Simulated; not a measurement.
**TaCuN2 under changes of volume**

One of the cells (12.377 Å³/atom); the others are scaled copies at fixed shape and fractional positions:

```
Ta Cu N
1.0
     1.56800    0.90529    5.81267
    -1.56800    0.90529    5.81267
     0.00000   -1.81057    5.81267
Ta Cu N
1 1 2
Direct
  0.50000 0.50000 0.50000
  0.00000 0.00000 0.00000
  0.88100 0.88100 0.88100
  0.11900 0.11900 0.11900
```

* Program: an electronic-structure code
* Functional: PBEsol
* Potentials or basis: built-in PAW
* Cutoff: 420 eV (not typed: the program's choice for these potentials)
* k mesh: 10 × 10 × 10
* Occupations: fermi-dirac, width 0.05 eV
* Spin: no spin polarisation

```csv
volume (Å³/atom),energy over the lowest point (meV/atom),pressure (GPa),gap on the mesh (eV),largest force (eV/Å)
11.634,170.28,36.6,0.93,7.830
11.881,119.22,29.6,0.94,7.328
12.129,78.42,23.3,0.94,6.855
12.377,46.90,17.6,0.94,6.408
12.624,23.84,12.4,0.94,5.986
12.872,?,?,?,?
13.119,0.00,3.4,0.95,5.211
```

Task: What does the run at 12.872 Å³/atom give?

Result: Energy over the lowest point 8.45 meV/atom; pressure 7.6 GPa; gap on the mesh 0.95 eV; largest force 5.587 eV/Å.

Worked out: A Birch-Murnaghan fit of order 3 (a polynomial in V^(-2/3)) to the other rows has its minimum at 13.33 Å³/atom, just outside them, with B0 = V·E''(V) = 201 GPa and B' = 4.2 at fixed shape and positions, which overstates the stiffness. It gives 8.45 meV/atom at 12.872 Å³/atom, against the run's 8.45, and -dE/dV = 7.6 GPa, against 7.6. A straight line through the other rows of the gap, of slope 0.128 eV per unit of ln V, gives 0.95 eV, against the run's 0.95.

Energies are extrapolated to zero smearing.

Caveats: spin-orbit coupling is left out, which moves the levels of the heavy elements; the PAW data sets come from PBE, with cores solved anew for the run's functional, which leaves a small shift of forces and pressure; forces of over 1 eV/Å show positions far from the minimum, so gaps and moduli don't describe the material at rest.

A mesh can miss the band edges.

Run times: 7 timed runs behind this (PBEsol single point; inputs of 4 atoms) needed 5.8 to 8.7 s of wall time each (median 8.2 s), on 2 threads of Arm Neoverse N1. Launch command: `dft run input.yaml --threads 2 --pin off --max-ram 5632MiB --backend cpu --events-out ev --progress --plain --runs-dir out`. The hosts were shared, so the times are rough. The program was a development build.
